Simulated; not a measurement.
Here is a calculation.

File input.yaml:

```yaml
crystal:
  lattice:
    - [10.79, 0.0, 0.0]
    - [0.0, 3.82, 0.0]
    - [0.0, 0.0, 4.38]
  atoms:
    - { symbol: Se, position: [0.148, 0.25, 0.503] }
    - { symbol: Se, position: [0.648, 0.25, 0.997] }
    - { symbol: Se, position: [0.352, 0.75, 0.003] }
    - { symbol: Se, position: [0.852, 0.75, 0.497] }
    - { symbol: Ge, position: [0.879, 0.25, 0.106] }
    - { symbol: Ge, position: [0.379, 0.25, 0.394] }
    - { symbol: Ge, position: [0.621, 0.75, 0.606] }
    - { symbol: Ge, position: [0.121, 0.75, 0.894] }
hamiltonian:
  xc: pbe
  pseudopotentials: { kind: paw }
  dispersion: d3bj
kpoints:
  mp_grid: { grid: [3, 7, 6] }
scf:
  occupations: { method: fermi_dirac, width: 0.05 }
output:
  forces: true
  stress: true
relax:
  f_tol: 0.01
  max_steps: 40
  cell: { stress_tol: 0.05 }
```

Potentials or basis: built-in PAW.

The run is started by

```sh
$ dft run input.yaml --threads 4 --pin off --max-ram 11264MiB --backend cpu --events-out ev --progress --plain --runs-dir out
```

Estimate the relaxed volume.

23.53 Å³/atom.

Predict the space group after relaxing (to 0.05 Å).

Pnma (No. 62).

Estimate the relaxed cell.

a = 10.963 Å, b = 3.879 Å, c = 4.427 Å, α = 90.00°, β = 90.00°, γ = 90.00°.

Estimate the band gap on the k mesh.

0.73 eV.

The path:
| step | energy change (eV) | largest force (eV/Å) | volume (Å³) |
| --- | --- | --- | --- |
| 1 | 0.0000 | 0.2422 | 180.53 |
| 2 | -0.0688 | 0.1299 | 192.07 |
| 3 | -0.0826 | 0.0876 | 190.29 |
| 4 | -0.0890 | 0.0364 | 188.46 |
| 5 | -0.0905 | 0.0109 | 188.26 |
| 6 | -0.0914 | 0.0108 | 188.26 |

Caveat: odd divisions of the mesh miss points on the zone boundary, where band edges often lie, so the gap on the mesh can be too wide; the plane-wave basis is chosen anew once the cell has moved, so the energies of steps on either side of that aren't comparable. A k mesh can miss the band edges.

Time and hardware: the PBE+D3(BJ) cell relaxation behind this (8 atoms in its input) took 56 s of wall time on 4 threads of Intel Xeon at 2.7 GHz, with a peak memory of 0.84 GiB. The host was shared with other jobs. The program was a development build.
